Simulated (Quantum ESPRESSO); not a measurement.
TiSe2: single point with PBEsol

TiSe2:

```
CELL_PARAMETERS angstrom
3.53600 0.00000 0.00000
-1.76800 3.06227 0.00000
0.00000 0.00000 6.00400
ATOMIC_POSITIONS crystal
Se 0.66667 0.33333 0.74480
Se 0.33333 0.66667 0.25520
Ti 0.00000 0.00000 0.00000
```

```yaml
Program: Quantum ESPRESSO 7.5
Task: single point
Functional: PBEsol
Potentials_or_basis: PseudoDojo 0.4.1 SR PBEsol standard
Cutoff: 1170 eV
Density_cutoff: 4680 eV
k_mesh: 3 × 3 × 2
Occupations: fermi-dirac, width 0.05 eV
Spin: no spin polarisation
```

* Band gap on the k mesh, mean-field level: none (metal or under the smearing width)

Levels at points of the mesh, in eV from the Fermi level:
```
            k point  band 18  band 19  band 20  band 21  band 22  band 23  band 24  band 25  band 26  band 27
 (0.00, 0.00, 0.00)    -2.42    -2.42     0.09     0.34     0.34     0.38     0.38     0.51     3.23     3.23
(0.00, 0.00, -0.50)    -2.72    -2.36    -2.36     0.15     0.15     0.32     0.32     1.10     3.56     3.56
```

Run time: 3.8 min on 1 thread of Arm Neoverse V2 (shared host), peak memory 0.35 GiB.

Caveat: the k mesh is coarse (spacing up to 0.68 Å⁻¹), so the values aren't converged.
